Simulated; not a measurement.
# Equilibrium volume of MgSc by functional

```cif
data_structure
_symmetry_space_group_name_H-M 'P 1'
_symmetry_Int_Tables_number 1
_cell_length_a 3.5965
_cell_length_b 3.5965
_cell_length_c 3.5965
_cell_angle_alpha 90.000
_cell_angle_beta 90.000
_cell_angle_gamma 90.000
_cell_volume 46.52
loop_
_atom_site_label
_atom_site_type_symbol
_atom_site_fract_x
_atom_site_fract_y
_atom_site_fract_z
_atom_site_occupancy
Mg1 Mg 0.00000 0.00000 0.00000 1
Sc1 Sc 0.50000 0.50000 0.50000 1
```

The runs use the primitive cell with vectors (3.596, 0.000, 0.000), (0.000, 3.596, 0.000), (0.000, 0.000, 3.596) Å, to which the k mesh refers.

The cell is the one relaxed in the Materials Project (mp-1174), not relaxed further here; entries there can be hypothetical.

Spin polarisation is left out, and whether a magnetic state lies lower isn't shown here.

All-electron LAPW, scalar-relativistic.

Settings: a Γ-centred 11×11×11 k mesh, Fermi–Dirac smearing of 0.03 eV, basis error target 1 meV/atom, no spin polarisation.

With r²SCAN, a Birch–Murnaghan fit over five volumes gives V0 = 23.28 Å³/atom, B0 = 52.2 GPa and B0′ = 3.63. At the listed cell (23.26 Å³/atom) the functionals give these pressures:

```json
{"functional": "r²SCAN", "P (GPa)": "0.06"}
{"functional": "LDA", "P (GPa)": "-3.46"}
{"functional": "PBEsol", "P (GPa)": "-1.39"}
{"functional": "PBE", "P (GPa)": "0.06"}
```

(1) Taking the stiffness at this cell, B = B0 + B0′P = 52.4 GPa, to hold for all functionals, estimate each one's zero-pressure volume for this shape.

(2) A second PBEsol run at V/V(cell) = 0.96 gives 0.66 GPa. Use both PBEsol points to improve its estimate.

(3) A second PBE run at V/V(cell) = 0.96 gives 2.25 GPa. Use both PBE points to improve its estimate.

Results:

(1) Murnaghan's form from the cell, V0 = V (1 − B0′P/B)^(−1/B0′), gives LDA 21.92, PBEsol 22.68, PBE 23.29 Å³/atom, against 23.28 for r²SCAN; in length, LDA -2.0 %, PBEsol -0.9 %, PBE 0.0 % from r²SCAN. Each functional's own stiffness differs, by 20 to 30 % at times, and the shifts of volume are uncertain by as much.

(2) The mean modulus over that step is −ΔP/Δln V = 50 GPa. A Murnaghan curve with the same B0′ through both points has B0 = 52 GPa and V0 = 22.61 Å³/atom, which replaces the first estimate of 22.68.

(3) The mean modulus over that step is −ΔP/Δln V = 53 GPa. A Murnaghan curve with the same B0′ through both points has B0 = 49 GPa and V0 = 23.29 Å³/atom, which confirms the first estimate of 23.29.

Run times: 9 timed runs behind this (inputs of 2 atoms) took 4.5 to 13 s of wall time each (median 5.7 s), on one thread (processor not recorded). Launch command: `dft run input.yaml --threads 1 --pin off --max-ram 2048MiB --backend cpu --events-out ev --progress --plain --runs-dir out`. The program was a development build.
